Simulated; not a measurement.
# Cu$_{2}$WS$_{4}$, a database entry at a rescaled volume

```xyz
7
Lattice="-2.7271 2.7271 5.0436 2.7271 -2.7271 5.0436 2.7271 2.7271 -5.0436" Properties=species:S:1:pos:R:3 pbc="T T T"
W     0.0000    0.0000    0.0000
Cu    2.7271    0.0000    0.0000
Cu    0.0000    2.7271    0.0000
S     1.2987    1.2987    1.1994
S    -1.4285    1.4285    3.8442
S     1.4285    1.4285    6.2429
S     1.4285   -1.4285    3.8442
```

Method: r2SCAN, collinear spin; PAW, plane waves to 500 eV, 5×5×5 Γ-centred mesh, fermi-dirac occupations (width 0.0271 eV), atoms fixed.

The state carries no moments; the state need not be the lowest.

**Question.** What do density and ELF say about some of the short contacts?

**Answer.** Cu–S at 2.27 Å: least valence density 0.53 e/Å³ and ELF 0.22 there. W–S at 2.19 Å is left out, since its least density falls inside a PAW sphere. Both are smooth PAW fields, read partly inside the augmentation spheres.

**Question.** What is the band gap?

**Answer.** The gap is 1.42 eV, indirect or between spins (the least direct gap found is 2.05 eV). A semilocal functional usually gives too small a gap.

**Question.** What is the character of the valence top and the conduction bottom?

**Answer.** Within 0.7 eV of the edges, the states project mainly on S p (58 %) and Cu d (37 %) below the gap and on W d (51 %) and S p (34 %) above it.

**Question.** Where is the largest force?

**Answer.** The largest is on S4 (and as large on other atoms): 1.30 eV/Å, components (0.48, 0.48, 1.11). It makes 155° with the line to a nearest neighbour, W1 at 2.19 Å, pointing away from it.

**Question.** Is it stable against the elements?

**Answer.** -0.52 eV an atom against the elements' usual phases (free molecules for gases, crystals otherwise, with no correction for O₂ or N₂), so it is bound against them; other compounds may still compete. Relaxing would lower it.

Origin: a database entry at a rescaled volume. Caveats: the input typed no starting moments; no spin-orbit coupling, which can shift this gap by tenths of an eV.

Run time: the run behind this (7 atoms in its input) took 2.3 min on one thread (processor not recorded). The program was a development build.
